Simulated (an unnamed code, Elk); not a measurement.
**Deep levels in NbN**

```
Nb N
1.0
     2.94000    0.00000    0.00000
    -1.47000    2.54611    0.00000
     0.00000    0.00000    2.79000
Nb N
1 1
Direct
  0.00000 0.00000 0.50000
  0.66667 0.33333 0.00000
```

Atoms are numbered in the order listed.

The conventional cell has a = 2.940 Å, b = 2.940 Å, c = 2.790 Å, α = 90.00°, β = 90.00°, γ = 120.00°. Around Nb (atom 1) lie 6 N at 2.20 Å. N (atom 2) has 6 Nb at 2.20 Å as nearest neighbours.

The cell comes from COD entry 1539262, which wasn't checked; take it as a given geometry.

The calculation used DFT, PBE, all-electron APW+lo, Dirac cores, scalar-relativistic bands (Elk 11.2.3 with local patches).

Numerical set-up: a Γ-centred 11×11×10 k mesh, Fermi–Dirac smearing of 0.0272 eV, R·Kmax = 8 on the mean sphere radius, lmax = 10, no spin polarisation; the unnamed code's LAPW agrees with Elk's plain run of this crystal in finding no gap (where the two part, Elk's levels and gaps are left out).

Levels are Kohn–Sham eigenvalues in eV below the Fermi level. Cores are solved by the Dirac equation on point nuclei, without Breit or QED terms; the bands are scalar-relativistic. These are initial-state values: measured binding energies are usually larger (except deep s levels of the heaviest atoms), while splittings and shifts carry over better.

Nb1 (sphere radius 2.25 bohr, 38.36 e inside): 1s 18796.8, 2s 2626.2, 2p1/2 2409.7, 2p3/2 2313.9, 3s 435.62, 3p1/2 354.15, 3p3/2 338.64, 3d3/2 194.84, 3d5/2 191.95

(1) List the core levels of N2.

(2) What are the spin–orbit splittings of the core shells of Nb1?

Shifts from these values (positive: deeper below the Fermi level) under changes of the run:

| change | Nb1 1s (eV) | Nb1 3d5/2 (eV) | N2 1s (eV) |
| --- | --- | --- | --- |
| volume scaled by 0.97 | -0.12 | -0.10 | 0.00 |
| volume scaled by 1.03 | +0.13 | +0.11 | +0.02 |

## Answers

(1) 1s 377.42.

(2) 2p 95.8 eV, 3p 15.5 eV, 3d 2.9 eV.

Wall time of the runs with 2 atoms in the input: unnamed code, 85 s. They ran on one thread of Arm Neoverse N1 (where recorded). Some hosts were shared with other jobs. The unnamed code was a development build.
